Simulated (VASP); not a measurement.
The system is MgO2.

```
CELL_PARAMETERS angstrom
4.82861 0.00000 0.00000
0.00000 4.82861 0.00000
0.00000 0.00000 4.82861
ATOMIC_POSITIONS crystal
Mg 0.00000 0.00000 0.00000
Mg 0.50000 0.00000 0.50000
Mg 0.50000 0.50000 0.00000
Mg 0.00000 0.50000 0.50000
O 0.58942 0.91058 0.08942
O 0.91058 0.08942 0.58942
O 0.08942 0.58942 0.91058
O 0.41058 0.41058 0.41058
O 0.58942 0.58942 0.58942
O 0.91058 0.41058 0.08942
O 0.08942 0.91058 0.41058
O 0.41058 0.08942 0.91058
```

The cell is a database's computed one.

| Item | Value |
| --- | --- |
| Program | VASP 6.6.1 |
| Task | relaxation of cell and atoms |
| Functional | PBE |
| Potentials or basis | VASP PAW PBE potentials, release 64 (Mg, O_h) |
| Cutoff | 980 eV |
| k mesh | 6 × 6 × 6 |
| Occupations | fermi-dirac, width 0.05 eV |
| Spin | no spin polarisation |

At the start: pressure 5.1 GPa; volume 9.38 Å³/atom.

Task: Where does the relaxation end?

Result: Over 5 steps the energy falls by 5.5 meV/atom and the volume is 9.72 Å³/atom (+3.6 %); space group Pa-3 (No. 205, to 0.05 Å).

Step by step:
| step | energy change (eV) | largest force (eV/Å) | pressure (GPa) | volume (Å³) |
| --- | --- | --- | --- | --- |
| 1 | 0.0000 | 0.0483 | 5.07 | 112.58 |
| 2 | -0.0594 | 0.2081 | -1.32 | 117.49 |
| 3 | -0.0623 | 0.1806 | -0.04 | 116.54 |
| 4 | -0.0625 | 0.1823 | 0.20 | 116.83 |
| 5 | -0.0655 | 0.0003 | 0.09 | 116.69 |

Final structure:
```yaml
crystal:
  lattice:
    - [4.88665, 0.00000, 0.00000]
    - [0.00000, 4.88665, 0.00000]
    - [0.00000, 0.00000, 4.88665]
  atoms:
    - { symbol: Mg, position: [0.00000, 0.00000, 0.00000] }
    - { symbol: Mg, position: [0.50000, 0.00000, 0.50000] }
    - { symbol: Mg, position: [0.50000, 0.50000, 0.00000] }
    - { symbol: Mg, position: [0.00000, 0.50000, 0.50000] }
    - { symbol: O, position: [0.58868, 0.91132, 0.08868] }
    - { symbol: O, position: [0.91132, 0.08868, 0.58868] }
    - { symbol: O, position: [0.08868, 0.58868, 0.91132] }
    - { symbol: O, position: [0.41132, 0.41132, 0.41132] }
    - { symbol: O, position: [0.58868, 0.58868, 0.58868] }
    - { symbol: O, position: [0.91132, 0.41132, 0.08868] }
    - { symbol: O, position: [0.08868, 0.91132, 0.41132] }
    - { symbol: O, position: [0.41132, 0.08868, 0.91132] }
```

Run time: the PBE cell relaxation behind this (12 atoms in its input) took 15 min on one MPI rank of Intel Xeon Platinum 8488C (Sapphire Rapids). Command: `mpirun -np 1 vasp_std > vasp.out`. The host was shared with other jobs.
